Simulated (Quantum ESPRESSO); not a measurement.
Runs of Quantum ESPRESSO 7.5 on ZrSeS. The structure is trigonal, space group P3m1 (No. 156). Conventional cell: a = 3.750 Å, b = 3.750 Å, c = 6.235 Å, α = 90.00°, β = 90.00°, γ = 120.00°. Zr (site symmetry 3m) has 3 S at 2.57 Å and 3 Se at 2.70 Å as nearest neighbours. Se (site symmetry 3m) is surrounded by 3 Zr at 2.70 Å. S (site symmetry 3m) has 3 Zr at 2.57 Å as nearest neighbours. The cell comes from a database or a generator and needn't be the stable form of this composition.

```tsv
task	level	potentials or basis	cell	k mesh	cutoff (eV)	form of the LDA correlation	SCF threshold	symmetry	gap on the mesh (eV)	pressure (GPa)	V0 of scaled cells (Å³/atom)	B0 (GPa)	largest force (eV/Å)
equation of state	LDA	GBRV 1.5 LDA	as given	8 × 8 × 5	612	PZ81	6e-10 Ry	-	-	-	(c)	92	-
single point	PBEsol	GBRV 1.5 PBEsol	as given	8 × 8 × 5	612	-	6e-10 Ry	-	0.65	-2.5	-	-	0.18
equation of state	PBEsol	GBRV 1.5 PBEsol	as given	8 × 8 × 5	612	-	6e-10 Ry	-	-	-	24.55	86	-
equation of state	r2SCAN	SG15 PBE 1.2	as given	7 × 7 × 4	952	-	1e-08 Ry	off	-	-	(a)	86	-
band structure	r2SCAN	SG15 PBE 1.2	as given	6 × 6 × 4	952	-	1e-08 Ry	off	(b)	0.1	-	-	0.03
single point	PBEsol	GBRV 1.5 PBEsol	atoms moved at random, drawn with an rms of 0.05 Å	8 × 8 × 5	612	-	6e-10 Ry	-	0.68	-1.4	-	-	0.27
band structure	LDA	GBRV 1.5 LDA	as given	8 × 8 × 5	612	PZ81	6e-10 Ry	-	0.61	-4.4	-	-	0.33
band structure	PBEsol	GBRV 1.5 PBEsol	as given	8 × 8 × 5	612	-	6e-10 Ry	-	0.65	-2.5	-	-	0.18
```

Alike in all rows: no spin polarisation; smearing fermi-dirac 0.05 eV.

Task: Estimate the missing entries.

Result: (a) 25.35; (b) 1.00; (c) 24.00.

Caveats: the cell was scaled at fixed shape and fractional positions, which overstates the stiffness of a crystal with free parameters, most of all of layers and chains (some runs); this functional lacks dispersion, which binds the layers, so the pressure and a relaxed spacing across them are unreliable (some runs); an odd mesh through Γ misses points on the zone boundary, where band edges often lie (some runs); the potentials were made for another functional, which shifts forces and pressure (some runs).

A k mesh can miss the band edges, and the runs leave out spin-orbit coupling on Se, Zr.

Wall times with 3 atoms in the input: PBEsol single point (2 runs), 31 to 80 s each; PBEsol band structure, 68 s; LDA band structure, 75 s; LDA equation of state, 3 min; PBEsol equation of state, 3.1 min; r2SCAN band structure, 4.4 min; r2SCAN equation of state, 37 min. They ran on 2 MPI ranks of Arm Neoverse V2. Launch command of the longest: `OMP_NUM_THREADS=1 mpirun -n 2 pw.x -nk 2 -in pw.in > pw.out`. This isn't a like-for-like benchmark. The hosts were shared with other jobs, which can slow a run.
